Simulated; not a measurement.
**Stiffness of BeSe from strained cells**

```yaml
crystal:
  lattice:
    - [0.00000, 2.53500, 2.53500]
    - [2.53500, 0.00000, 2.53500]
    - [2.53500, 2.53500, 0.00000]
  atoms:
    - { symbol: Be, position: [0.00000, 0.00000, 0.00000] }
    - { symbol: Se, position: [0.75000, 0.75000, 0.75000] }
```

Atoms are numbered in the order listed.

The cell is COD entry 9008837, as deposited and not checked against the literature; nothing was relaxed. It differs from other determinations.

Level of theory: DFT, PBEsol, all-electron LAPW, scalar-relativistic.

Sampling and basis: a Γ-centred 10×10×10 k mesh, Fermi–Dirac smearing of 0.03 eV, basis error target 0.5 meV/atom, no spin polarisation.

The unstrained cell is at 2.92 GPa. Large strains and very small stresses are left out. Each strain is applied once, with fractional coordinates held (clamped ions), and σ below is the change of stress, positive in tension. One finite strain gives stress–strain coefficients at this pressure with an error of the order of the strain times third-order constants, a few per cent for each per cent of strain.

(1) With equal xy, yz and zx engineering shear strains of -1 %, the run gives σxy = -0.92 GPa and γxy = 2εxy = -0.0100. Which stiffness follows?

(2) Estimate the stiffness probed by this change, and the stress that it gives: equal xy, yz and zx engineering shear strains of +1 %.

Results:

(1) C44 (clamped ions) = σxy/γxy = 92 GPa.

(2) σxy = 0.88 GPa and γxy = 2εxy = 0.0100, so C44 (clamped ions) = σxy/γxy = 88 GPa.

Cost: of two timed runs behind this (inputs of 2 atoms), the shorter needed 17 s of wall time and the longer 28 s, on one thread of Arm Neoverse V1 or Arm Neoverse V2. Launch command: `dft run input.yaml --threads 1 --pin off --max-ram 3072MiB --backend cpu --events-out ev --progress --plain --runs-dir out`. The hosts were shared with other jobs. The program was a development build.
